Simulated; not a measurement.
Runs of the program on SnSb. It takes space group Fm-3m (No. 225, cubic). Conventional cell: a = 6.130 Å, b = 6.130 Å, c = 6.130 Å, α = 90.00°, β = 90.00°, γ = 90.00°. Sb (site symmetry m-3m) has 6 Sn at 3.06 Å as nearest neighbours. Sn (site symmetry m-3m) has 6 Sb at 3.06 Å as nearest neighbours. Measurements of this composition are mostly on another form, of space group No. 166.

```csv
task,level,potentials or basis,spin,cell,k mesh,cutoff (eV),smearing,basis error allowed,gap on the mesh (eV),pressure (GPa),moment (μB)
band structure,BLYP+D3(BJ)+ATM,all-electron PAW datasets made for the crystal,"collinear, random start",cell strained at random at fixed volume,8 × 8 × 8,240,gaussian 0.01 eV,-,-,0.4,0.00
single point,LDA,"all-electron LAPW, relativistic spinors","SOC, no magnetisation",as given,6 × 6 × 6,219,fermi-dirac 0.01 eV,0.0005 eV/atom,none,-2.5,-
atomic charges,PBE-LDA,"all-electron LAPW, scalar-relativistic",off,as given,8 × 8 × 8,202,fermi-dirac 0.01 eV,0.001 eV/atom,none,(a),-
relaxation of cell and atoms,PBEsol+D4,"all-electron LAPW, scalar-relativistic","collinear, ferromagnetic start",relaxed from: volume scaled by 0.88,8 × 8 × 8,-,gaussian 0.15 eV,0.001 eV/atom,-,0.0,0.00
```

Fill in the values left out.

(a) 7.6.

Caveats: the starting moments weren't kept (some runs); spin-orbit coupling is left out, which moves the levels of the heavy elements (some runs); pairwise dispersion overbinds metals, which lowers pressure and volume (some runs); the k mesh is thin for a metal, which can move the energy by tens of meV per atom (some runs).

A k mesh can miss the band edges, and rows without SOC leave out spin-orbit coupling on Sb, Sn.

A gap of «none» marks a metal or a gap under the smearing width.

The runs don't all hold the same shells in valence.

Runs at the PBE level aren't shown here.

Run times: 4 timed runs behind this (inputs of 2 atoms) took 9.4 s to 1.9 min of wall time each, on one thread of various AMD EPYC, Arm Neoverse and Intel Xeon processors. Among them: LDA single point with spin-orbit coupling, 45 s; PBEsol+D4 cell relaxation, 89 s. Launch command: `dft run input.yaml --threads 1 --pin off --max-ram 2560MiB --backend cpu --events-out ev --progress --plain --runs-dir out`. The times give a sense of scale, and aren't a controlled comparison. The hosts were shared, and the program was a development build.
